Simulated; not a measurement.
A plane-wave DFT run (scalar-relativistic PAW potentials unless the input names others): input and command.

```yaml
crystal:
  lattice:
    - [0.0, 2.8361882471, 2.8361882471]
    - [2.8361882471, 0.0, 2.8361882471]
    - [2.8361882471, 2.8361882471, 0.0]
  atoms:
    - { symbol: Cd, position: [0.0, 0.0, 0.0] }
    - { symbol: S, position: [0.5, 0.5, 0.5] }
basis:
  ecutwfc: "50 eV"
kpoints:
  mp_grid: { grid: [12, 12, 12] }
hamiltonian:
  xc: pbe
scf:
  occupations: { method: gaussian, width: 0.01 }
  max_iter: 60
output:
  forces: true
  eigenvalues: true
  stress: true
```

```bash
dft run input.yaml --threads 1 --pin off --max-ram 2560MiB --backend cpu --events-out ev --progress --plain --runs-dir out
```

Abridged log:
```
Basis set: ecut = 50 eV, 27 PW (Γ), exchange–correlation on 20×20×20 points (8 copies of the dense FFT grid, shifted against one another)
Bands: 17, of which v1, the nominal top of the filled ones, is band 13 counted from 1 (12 counted from 0)
Symmetry: 48 space group operations
k-points: 72 of 1728
SCF iter   1: F=—  HF=-8651.315696 eV  |F-HF|=—  |Δ(HF+E_count)|=         —  Δρ=1.54e0  dr2=1.11e3  ethr=1.77e-3  ⟨swp⟩=1.0  Hψ=2651  notcnv=0
SCF iter   2: F=—  HF=-7839.550582 eV  |F-HF|=—  |Δ(HF+E_count)|=    8.12e2  Δρ=2.67e-1  dr2=7.42e1  ethr=1.77e-3  ⟨swp⟩=3.3  Hψ=3981  notcnv=0  defer=19
SCF iter   3: F=—  HF=-7806.258621 eV  |F-HF|=—  |Δ(HF+E_count)|=    3.33e1  Δρ=1.11e-1  dr2=1.31e1  ethr=1.77e-3  ⟨swp⟩=3.0  Hψ=3051  notcnv=0  defer=17
SCF iter   4: F=—  HF=-7798.281140 eV  |F-HF|=—  |Δ(HF+E_count)|=    7.98e0  Δρ=1.77e-2  dr2=3.17e-1  ethr=1.77e-3  ⟨swp⟩=2.4  Hψ=2739  notcnv=0  defer=8
SCF iter   5: F=—  HF=-7798.087860 eV  |F-HF|=—  |Δ(HF+E_count)|=   1.93e-1  Δρ=7.01e-4  dr2=4.31e-4  ethr=1.22e-3  ⟨swp⟩=2.0  Hψ=2073  notcnv=0  defer=13
SCF iter   6: F=—  HF=-7798.087736 eV  |F-HF|=—  |Δ(HF+E_count)|=   1.24e-4  Δρ=5.62e-5  dr2=2.26e-6  ethr=1.66e-6  ⟨swp⟩=2.0  Hψ=2315  notcnv=0  defer=13
SCF iter   7: F=—  HF=-7798.010964 eV  |F-HF|=—  |Δ(HF+E_count)|=   7.68e-2  Δρ=9.47e-5  dr2=4.55e-6  ethr=3.85e-10  ⟨swp⟩=6.9  Hψ=6259  notcnv=0
SCF iter   8: F=—  HF=-7798.010963 eV  |F-HF|=—  |Δ(HF+E_count)|=   1.27e-6  Δρ=4.59e-5  dr2=1.13e-6  ethr=8.68e-9  ⟨swp⟩=1.7  Hψ=1307  notcnv=0
SCF iter   9: F=-7798.010962 eV  HF=-7798.010962 eV  |F-HF|=3.37e-11  |Δ(HF+E_count)|=   4.43e-7  Δρ=5.04e-7  dr2=8.64e-11  ethr=3.85e-10  ⟨swp⟩=2.3  Hψ=4085  notcnv=0
SCF 1 converged in 9 iterations: F = -7798.010962 eV  dr2 = 8.64e-11
SCF converged after 9 iterations
Free energy (F): -7798.010962 eV
Harris-Foulkes:  -7798.010962 eV  (|F-HF|=3.37e-11)
Internal energy: -7798.010857 eV  (E = F + TS)
E sigma→0 (E₀):  -7798.010910 eV
Entropy (-TS):   -0.000105 eV (-0.052 meV/atom)
Fermi energy:    19.612479 eV
--- Forces (eV/Å), atoms counted from 1 ---
  atom   1  Cd     0.00000000     0.00000000     0.00000000
  atom   2  S      0.00000000     0.00000000     0.00000000
--- Stress (GPa, compression-positive) ---
    -3556.073691       0.000000       0.000000
        0.000000   -3556.073691       0.000000
        0.000000       0.000000   -3556.073691
  P = ⅓ Tr σ = -3556.0737 GPa (-35560.737 kbar)
```

Problem. What is wrong with this input?

Solution. The fault is a cutoff far too low (basis.ecutwfc: 420 → "50 eV", the first being the value of the sound run). Setting it back cures it. The log, from which this was withheld above, says: «Warning: basis.ecutwfc = 50 eV is below the records' recommended 420 eV, and the density's cutoff is lower with it unless basis.ecutrho_ratio is high enough to keep the records' density cutoff: compare with a run at a higher cutoff» The run converged all the same, with an energy at zero smearing 679.7 eV/atom above the reference's, pressure -3556.07 GPa, largest force 0.000 eV/Å, no gap on the mesh, so convergence alone doesn't show that an input is right. A reference run from the same start on usual settings converged with pressure -5.48 GPa, largest force 0.000 eV/Å, gap on the mesh 0.23 eV.

The run took 0.6 s on 1 thread of Arm Neoverse V2, on a shared host, peak memory 0.24 GiB.